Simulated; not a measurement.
Runs of the program on HfCo. It takes space group Cmcm (No. 63, orthorhombic). Conventional cell: a = 3.166 Å, b = 9.398 Å, c = 4.180 Å, α = 90.00°, β = 90.00°, γ = 90.00°. Hf (site symmetry m2m) has 7 Co at 2.58 to 2.67 Å as nearest neighbours. Co (site symmetry m2m) is surrounded by 7 Hf at 2.58 to 2.67 Å and 2 Co at 2.63 Å. The cell comes from a database or a generator and needn't be the stable form of this composition.

```csv
U,gap on the mesh (eV),pressure (GPa),moment (μB),largest force (eV/Å)
"Co d U = 5 eV, Hf d U = 5 eV",none,(a),0.00,0.21
"Co d U = 2 eV, Hf d U = 2 eV",none,-5.9,0.00,0.09
"Co d U = 6 eV, Hf d U = 6 eV",none,9.9,(b),0.43
"Co d U = 4 eV, Hf d U = 4 eV",none,0.0,0.00,0.13
"Co d U = 3 eV, Hf d U = 3 eV",none,-3.3,0.00,0.08
```

Alike in all rows: task single point; level LDA+U; potentials or basis built-in PAW; spin collinear, antiferromagnetic start; cell as given; k mesh 7 × 7 × 5; cutoff (eV) 420; smearing fermi-dirac 0.05 eV.

Task: Fill in the values left out.

Result: (a) 4.3; (b) 0.40.

Caveats: the magnetic or orbital state may not be the lowest; the PAW data sets come from PBE, with cores solved anew for the run's functional, which leaves a small shift of forces and pressure; the U is typed as a test and isn't derived for this compound.

A k mesh can miss the band edges, and the runs leave out spin-orbit coupling on Hf.

A gap of «none» marks a metal or a gap under the smearing width.

Not every run made on this cell is shown here.

Cost: 5 timed runs behind this (LDA+U single point; inputs of 4 atoms) took 2.8 to 7.7 min of wall time each (median 3.6 min), on 2 threads of Arm Neoverse V1. Launch command: `dft run input.yaml --threads 2 --pin off --max-ram 5632MiB --backend cpu --events-out ev --progress --plain --runs-dir out`. The hosts were shared, so the times are rough. The program was a development build.
